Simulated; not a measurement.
Runs of the program on Sb. The structure is hexagonal, space group P6_3/mmc (No. 194). The conventional cell has a = 3.355 Å, b = 3.355 Å, c = 5.470 Å, α = 90.00°, β = 90.00°, γ = 120.00°. Around Sb (site symmetry -6m2) lie 12 Sb at 3.35 Å. This isn't the form of Sb at room conditions, which is rhombohedral.

```csv
task,level,potentials or basis,cell,k mesh,cutoff (eV),basis error allowed,gap on the mesh (eV),pressure (GPa),V0 of scaled cells (Å³/atom),B0 (GPa)
equation of state,r2SCAN,"all-electron LAPW, scalar-relativistic",as given,9 × 9 × 5,-,0.001 eV/atom,-,-,26.94,61
single point,PBEsol,"all-electron LAPW, scalar-relativistic","atoms moved at random, drawn with an rms of 0.05 Å",9 × 9 × 5,164,0.001 eV/atom,none,-1.5,-,-
equation of state,LDA,"all-electron LAPW, scalar-relativistic",as given,9 × 9 × 5,-,0.001 eV/atom,-,-,(b),68
single point,PBEsol,"all-electron LAPW, scalar-relativistic",as given,9 × 9 × 5,156,0.001 eV/atom,none,-1.6,-,-
density of states,PBEsol,all-electron PAW datasets made for the crystal,as given,9 × 9 × 5,160,-,none,-1.6,-,-
elastic constants,PBEsol,"all-electron LAPW, scalar-relativistic",as given,7 × 7 × 4,170,0.001 eV/atom,none,-1.3,-,-
phonons,PBEsol,"all-electron LAPW, scalar-relativistic",as given,9 × 9 × 5,170,0.001 eV/atom,none,-,-,-
equation of state,PBEsol,"all-electron LAPW, scalar-relativistic",as given,9 × 9 × 5,-,0.0005 eV/atom,-,-,25.99,(a)
```

Alike in all rows: no spin polarisation; smearing fermi-dirac 0.05 eV.

Task: Fill in the values left out.

Result: (a) 66; (b) 25.54.

Caveats: the cell was scaled at fixed shape and fractional positions, which overstates the stiffness of a crystal with free parameters, most of all of layers and chains (some runs); a metal's response needs a denser mesh (some runs); the program warned that the printed levels may be off, so bands, gaps and densities of states are rough (some runs); the k mesh is thin for a metal, which can move the energy by tens of meV per atom (some runs); elastic constants of metals need much finer meshes, so these are rough (some runs); some modes are imaginary (some runs).

A k mesh can miss the band edges, and the runs leave out spin-orbit coupling on Sb.

A gap of «none» marks a metal or a gap under the smearing width.

The runs don't all hold the same shells in valence.

Time and hardware: 8 timed runs behind this took 3.5 s to 2.8 min of wall time each (median 40 s), on one thread of Arm Neoverse V2 or Intel Xeon Platinum 8488C (Sapphire Rapids). Among them: PBEsol single point (2 runs, 2 atoms), 7.6 to 39 s each; LDA equation of state (2 atoms), 31 s; r2SCAN equation of state (2 atoms), 40 s; PBEsol equation of state (2 atoms), 57 s; PBEsol elastic-constant run (2 atoms), 59 s; PBEsol phonon run, 2.8 min. Launch command of the longest: `dft run input.yaml --threads 1 --pin off --max-ram 3072MiB --backend cpu --events-out ev --progress --plain --runs-dir out`. This isn't a like-for-like benchmark. The hosts were shared, so the times are rough. The program was a development build.
